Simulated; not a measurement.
Ge: the effect of functional

The system is Ge.

```
Ge
1.0
    -2.47915    2.63307    1.42730
     2.47915   -2.63307    1.42730
     2.47915    2.63307   -1.42730
Ge
2
Direct
  0.31406 0.06406 0.25000
  0.68594 0.93594 0.75000
```

This isn't the form of Ge at room conditions, which is diamond.

The cell isn't the ideal one: volume scaled by 0.98.

Alike in all runs:

```yaml
Program: an electronic-structure code
Task: single point
Potentials_or_basis: all-electron LAPW, scalar-relativistic
Cutoff: 257 eV (chosen from the basis error)
Basis_error_allowed: 0.001 eV/atom
k_mesh: 11 × 11 × 11
Occupations: fermi-dirac, width 0.05 eV
Spin: no spin polarisation
```

Problem. One run gave: pressure -1.0 GPa; largest force 0.06 eV/Å. Which functional did it use?
A. r2SCAN
B. PBEsol
C. LDA

Solution. B.

```tsv
functional	pressure (GPa)	largest force (eV/Å)
LDA	-2.8	0.07
PBEsol	-1.0	0.06
r2SCAN	0.1	0.09
```

Wall times with 2 atoms in the input: LDA single point, 21 s; PBEsol single point, 23 s; r2SCAN single point, 24 s. They ran on one thread of Intel Xeon 6975P-C (Granite Rapids). Each time covers all that its run computed. The hosts were shared, and the program was a development build.
